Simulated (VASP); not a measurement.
# CdTe: local potentials

CdTe, F-43m (no. 216), 2 atoms in the cell. PBE, local potentials; PAW potentials Te, Cd (PBE set).

## Input

INCAR.step1:
```
SYSTEM = CdTe
ALGO = Normal
EDIFF = 1E-6
ENCUT = 700
GGA = PE
ISMEAR = 0
KPAR = 2
LASPH = .TRUE.
LCHARG = .FALSE.
LREAL = .FALSE.
LVHAR = .TRUE.
LWAVE = .TRUE.
NBANDS = 16
NELM = 120
PREC = Accurate
SIGMA = 0.02
```

INCAR.step2, as INCAR.step1 but for:
```
- LVHAR = .TRUE.
- LWAVE = .TRUE.
+ ISTART = 1
+ LVTOT = .TRUE.
+ LWAVE = .FALSE.
```

KPOINTS:
```
Automatic mesh
0
Gamma
  10 10 10
  0 0 0
```

POSCAR:
```
CdTe
1.0
    0.0000000000      3.2050000000      3.2050000000
    3.2050000000      0.0000000000      3.2050000000
    3.2050000000      3.2050000000      0.0000000000
Te Cd
1 1
Direct
    0.7500000000      0.7500000000      0.7500000000
    0.0000000000      0.0000000000      0.0000000000
```

Commands (each step's output is kept before the next begins):
```
cat potpaw_PBE.64/Te/POTCAR potpaw_PBE.64/Cd/POTCAR > POTCAR
cp INCAR.step1 INCAR
mpirun -np 2 vasp_std > vasp.out
mv LOCPOT LOCPOT.hartree
cp INCAR.step2 INCAR
mpirun -np 2 vasp_std > vasp.out
mv LOCPOT LOCPOT.total
```

## Result

- Top filled level over the potential at the emptiest point (eV): -4.33
- Mean exchange-correlation potential (eV): -8.73
- Exchange-correlation potential at the emptiest point (eV): -3.61

Limits: the top filled level is the valence top on the mesh where the run has a gap and the Fermi level where it has none, and both move with the k mesh.

VASP 6.6.1 took 39 s on 2 cores (Intel Xeon Platinum 8488C (Sapphire Rapids)), a shared host.
